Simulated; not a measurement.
# LuPd3, space group Pm-3m: an equation of state with a fit

With the Python package of the program (0.2.0).

Typed at the interpreter:
```pycon
>>> import dft as az
>>> from ase.eos import EquationOfState
>>> from ase.units import GPa
>>> import numpy as np
>>> VECTORS = np.array([
...     [4.029, 0.0, 0.0],
...     [0.0, 4.029, 0.0],
...     [0.0, 0.0, 4.029],
... ])
>>> SITES = [
...     ("Lu", (0.0, 0.0, 0.0)),
...     ("Pd", (0.0, 0.5, 0.5)),
...     ("Pd", (0.5, 0.0, 0.5)),
...     ("Pd", (0.5, 0.5, 0.0)),
... ]
>>> def build(cell):
...     crystal = az.Crystal(lattice=az.Lattice.of(cell))
...     for symbol, position in SITES:
...         crystal = crystal.atom(symbol, position)
...     return crystal
...
>>> # scale the volume, keep shape and fractions
>>> volumes, energies, pressures = [], [], []
>>> for scale in np.linspace(0.94, 1.06, 7):
...     cell = VECTORS * scale ** (1 / 3)
...     calc = (
...         build(cell).calculation()
...         .basis(470)
...         .occupations("Fermi-Dirac", width=0.15)
...         .functional("pbesol")
...         .kpoints(6, 6, 6)
...         .stress()
...     )
...     r = calc.run().report
...     volumes.append(abs(np.linalg.det(cell)) / len(SITES))
...     energies.append(r["free_energy_ev"] / len(SITES))
...     pressures.append(np.trace(r["stress_gpa"]) / 3)
...     print(f"V = {volumes[-1]:8.4f} A^3/atom  F = {energies[-1]:.5f} eV/atom  P = {pressures[-1]:8.3f} GPa")
...
V =  15.3695 A^3/atom  F = -8833.74113 eV/atom  P =    9.671 GPa
V =  15.6965 A^3/atom  F = -8833.75662 eV/atom  P =    5.594 GPa
V =  16.0235 A^3/atom  F = -8833.76428 eV/atom  P =    1.980 GPa
V =  16.3505 A^3/atom  F = -8833.76499 eV/atom  P =   -1.225 GPa
V =  16.6775 A^3/atom  F = -8833.75953 eV/atom  P =   -4.068 GPa
V =  17.0046 A^3/atom  F = -8833.74860 eV/atom  P =   -6.587 GPa
V =  17.3316 A^3/atom  F = -8833.73284 eV/atom  P =   -8.819 GPa
>>> eos = EquationOfState(volumes, energies, eos="vinet")
>>> v0, e0, bulk = eos.fit()
>>> print(f"V0 = {v0:.4f} A^3/atom, E0 = {e0:.5f} eV/atom, B = {bulk / GPa:.1f} GPa")
V0 = 16.2210 A^3/atom, E0 = -8833.76549 eV/atom, B = 157.0 GPa
```

A third-order Birch-Murnaghan fit through the 7 points (the script's own form differs a little) has its minimum at 16.22 Å³ an atom, 0.8 % below the typed cell, with a bulk modulus of 157 GPa and dB/dP = 5.0. From that minimum the energy rises by 24.4 meV an atom on the compressed side and 32.6 meV on the expanded side.

Total energies depend on the potentials; only differences at equal settings carry meaning. For a metal this k-point mesh is coarse: on a finer one energies can move by several to tens of meV an atom and pressures by half a GPa or more, differences at one mesh by less. A Fermi-Dirac width this large means warm electrons, whose thermal share enters the free energy. Pressure is positive in compression. The structure is a deposited one; some such entries were measured under pressure or heat, so a shift against it needn't be the functional's error alone. It ran for 29 s on 1 thread of Intel(R) Xeon(R) Platinum 8259CL CPU @ 2.50GHz (Skylake/Cascade Lake), with other jobs on the host, peak memory 0.48 GiB.
